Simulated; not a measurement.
Debugging a calculation of TiO

Someone meant to compute TiO with PBEsol, plane waves and PAW and wrote this input.

```yaml
crystal:
  lattice:
    - [3.0309987015, 0.0, 0.0]
    - [-1.5154993507, 2.6249218743, 0.0]
    - [0.0, 0.0, 3.2377]
  atoms:
    - { symbol: Ti, position: [1.5155, 0.875, 0.0] }
    - { symbol: O, position: [0.0, 0.0, 1.6188] }
basis:
  ecutwfc: 420
kpoints:
  mp_grid: { grid: [6, 6, 6] }
hamiltonian:
  xc: pbesol
scf:
  occupations: { method: gaussian, width: 0.1 }
  max_iter: 91
output:
  forces: true
  stress: true
  eigenvalues: true
```

Command:

```bash
dft run input.yaml --threads 1 --pin off --max-ram 2560MiB --backend cpu --events-out ev --progress --plain --runs-dir out
```

Output, shortened (HF is the Harris–Foulkes energy, dr2 the density residual in eV):

```text
Pseudopotential: O, paw, valence charge 6, recommended cutoff 420 eV (normal)
Crystal: 2 atoms, lattice volume = 25.760 Å³
Basis set: ecut = 420 eV, 503 PW (Γ), exchange–correlation on 48×48×48 points (8 copies of the dense FFT grid, shifted against one another)
Bands: 13, of which v1, the nominal top of the filled ones, is band 9 counted from 1 (8 counted from 0)
Symmetry: 1 space group operations
Space group: P1 (ITA 1), of the structure as read, at distance tolerance 3.0e-5 Å
k-points: 112 of 216 (time reversal used)
PAW frozen core: Ti, regenerated for the run's functional, and the local potential with it (the file was generated under x = pbe(κ = 0.804, μ = 0.2195), c = pbe(β = 0.0667))
PAW frozen core: O, regenerated for the run's functional, and the local potential with it (the file was generated under x = pbe(κ = 0.804, μ = 0.2195), c = pbe(β = 0.0667))
Initial density: superposition of atomic densities, corrected by the library's trained network
SCF iter   1: HF=-3035.716668 eV  Δρ=1.63e-2  dr2=4.99e-2
SCF iter   2: HF=-3035.704965 eV  Δρ=6.82e-3  dr2=1.01e-2
SCF iter   3: HF=-3035.702587 eV  Δρ=8.83e-4  dr2=1.16e-4
SCF iter   4: HF=-3035.702604 eV  Δρ=1.78e-4  dr2=4.90e-6
SCF iter   5: HF=-3035.702599 eV  Δρ=3.53e-5  dr2=1.51e-7
SCF iter   6: F=-3035.702599 eV  HF=-3035.702599 eV  Δρ=7.26e-6  dr2=9.22e-9
SCF 1 converged in 6 iterations: F = -3035.702599 eV  dr2 = 9.22e-9
SCF converged after 6 iterations
Free energy (F): -3035.702599 eV
E sigma→0 (E₀):  -3035.698541 eV
Entropy (-TS):   -0.008116 eV (-4.058 meV/atom)
Fermi energy:    11.855459 eV
--- Forces (eV/Å), atoms counted from 1 ---
  atom   1  Ti    -1.26489509    -0.62044623     1.49681087
  atom   2  O      1.26489174     0.62044188    -1.49691543
--- Stress (GPa, compression-positive) ---
      -21.994316       2.130306     -12.908386
        2.130308      -4.587180      -5.922657
      -12.908378      -5.922654     -14.965393
  P = ⅓ Tr σ = -13.8490 GPa (-138.490 kbar)
```

**Question.** What is the cause?
A. Spin-orbit coupling without non-collinear spin
B. An unconverged density accepted at the iteration limit
C. Cartesian positions typed as fractional ones
D. A total moment locked at a wrong value
E. No spin polarisation on a magnet

**Answer.** C. The positions, taken modulo the cell, no longer form the crystal. The cure is fractional positions.

The change to the input (which also takes the mesh and iteration limit of the reference run):

```diff
 crystal:
   atoms:
-    - { symbol: Ti, position: [1.5155, 0.875, 0.0] }
-    - { symbol: O, position: [0.0, 0.0, 1.6188] }
+    - { symbol: Ti, position: [0.6666666667, 0.3333333333, 0.0] }
+    - { symbol: O, position: [0.0, 0.0, 0.5] }
 kpoints:
-  mp_grid: { grid: [6, 6, 6] }
+  mp_grid: { grid: [18, 18, 14] }
 scf:
-  max_iter: 91
```

With the mended input the run converges and gives a pressure of -40.40 GPa, no gap. The faulty run's energy lay 238 meV per atom higher.

Time of the mended run: 12 s on 1 thread of Intel(R) Xeon(R) Platinum 8259CL CPU @ 2.50GHz (Skylake/Cascade Lake) (shared host), peak memory 0.48 GiB.

This form isn't the usual stable structure of the compound.